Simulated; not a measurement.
**Be12Fe, one structure, two calculations**

Cell: a Materials Project structure (computed, not necessarily an observed phase), atoms as given.

Space group I4/mmm (No. 139); a = 7.1699, c = 4.1241 Å.

```
site  Wyckoff  site symmetry       x       y       z
 Be1       8f          ..2/m  0.2500  0.2500  0.7500
 Be5       8i           m2m.  0.0000  0.3467  0.0000
 Be9       8j           m2m.  0.5000  0.2865  0.0000
  Fe       2a          4/mmm  0.0000  0.0000  0.0000
```

One atom of each set is listed; the run and its k-mesh use a cell of 13 atoms with edges of 5.47, 5.47, 5.47 Å.

First run. The numbers come from a DFT calculation (PBE, plane waves and PAW, scalar-relativistic, collinear spin, 420 eV cutoff, Γ-centred 9×9×9 k-points, Fermi–Dirac smearing 0.05 eV). Start moments as typed (μB): 3 on each Fe, none on the rest.

| site | V_zz (10²¹ V/m²) | η |
| --- | --- | --- |
| Be1 | -0.24 | 0.61 |
| Be5 | 0.22 | 0.37 |
| Be9 | 0.22 | 0.80 |
| Fe | -1.84 | 0.00 |

Second run. The same atoms and settings, except that the gradients are read without the response of the frozen cores to their surroundings (frozen_core: stored), which the first run includes.

(1) What does the second run give?

Answers

(1) 

```csv
site,V_zz,η,change of V_zz
Be1,-0.24,0.56,0.00
Be5,0.23,0.37,+0.01
Be9,0.23,0.73,+0.01
Fe,-1.79,0.00,+0.05
```

The largest change of V_zz is on Fe, from -1.84 to -1.79.

The largest force is 0.3 eV/Å, so the atoms aren't at the calculated equilibrium and relaxing them would move these values. The run finds no gap above 0.1 eV (a metal, or nearly one), so the gradients can move by 10 % or more with the k-mesh. The start moments die out, and the run ends without spin.
For the first run: With these PAW files V_zz is typically within 2 to 3 % of all-electron values, but misses above 10 % occur on Fe.

Cost: of two timed runs behind this (inputs of 13 atoms), the shorter took 84 s of wall time and the longer 90 s, on one thread of Arm Neoverse V1. Launch command: `dft run input.yaml --threads 1 --pin off --max-ram 2560MiB --backend cpu --events-out ev --progress --plain --runs-dir out`. The hosts were shared, and the program was a development build.
